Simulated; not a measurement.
# KNbO3 under changes of volume

One of the cells (12.976 Å³/atom); the others are scaled copies at fixed shape and fractional positions:

```xyz
5
Lattice="3.9960 0.0000 0.0000 0.0000 3.9960 0.0000 0.0000 0.0000 4.0630" Properties=species:S:1:pos:R:3 pbc="T T T"
Nb    1.9980    1.9980    2.0315
K     0.0000    0.0000    0.0731
O     0.0000    1.9980    2.1940
O     1.9980    0.0000    2.1940
O     1.9980    1.9980    0.1788
```

Measurements of this composition are mostly on another form, of space group No. 38.

| Item | Value |
| --- | --- |
| Program | unnamed code |
| Functional | PBE |
| Potentials or basis | built-in PAW |
| Cutoff | 420 eV (not typed: the program's choice for these potentials) |
| k mesh | 7 × 7 × 7 |
| Occupations | fermi-dirac, width 0.05 eV |
| Spin | no spin polarisation |

```csv
volume (Å³/atom),energy over the lowest point (meV/atom),pressure (GPa),gap on the mesh (eV),largest force (eV/Å)
12.197,48.68,16.4,1.82,1.083
12.457,26.10,11.6,1.77,0.739
12.716,10.93,7.2,1.73,0.418
12.976,?,?,?,?
13.235,0.00,-0.2,1.64,0.161
13.495,2.92,-3.4,1.59,0.422
13.754,10.75,-6.2,1.55,0.667
```

Problem. What does the run at 12.976 Å³/atom give?

Solution. Energy over the lowest point 2.44 meV/atom; pressure 3.3 GPa; gap on the mesh 1.68 eV; largest force 0.166 eV/Å.

Worked out: A Birch-Murnaghan fit of order 3 (a polynomial in V^(-2/3)) to the other rows has its minimum at 13.22 Å³/atom with B0 = V·E''(V) = 171 GPa and B' = 4.3 at fixed shape and positions, which overstates the stiffness. It gives 2.45 meV/atom at 12.976 Å³/atom, against the run's 2.44, and -dE/dV = 3.3 GPa, against 3.3. A straight line through the other rows of the gap, of slope -2.25 eV per unit of ln V, gives 1.68 eV, against the run's 1.68.

Energies are extrapolated to zero smearing.

Caveats: odd divisions of the mesh miss points on the zone boundary, where band edges often lie, so the gap on the mesh can be too wide; forces of over 1 eV/Å show positions far from the minimum, so gaps and moduli don't describe the material at rest (some runs).

A mesh can miss the band edges. Spin-orbit coupling on Nb is left out.

Cost: 7 timed runs behind this (PBE single point; inputs of 5 atoms) took 3 to 3.6 s of wall time each (median 3.3 s), on 2 threads of Arm Neoverse V1. Launch command: `dft run input.yaml --threads 2 --pin off --max-ram 5120MiB --backend cpu --events-out ev --progress --plain --runs-dir out`. The hosts were shared, so the times are rough. The program was a development build.
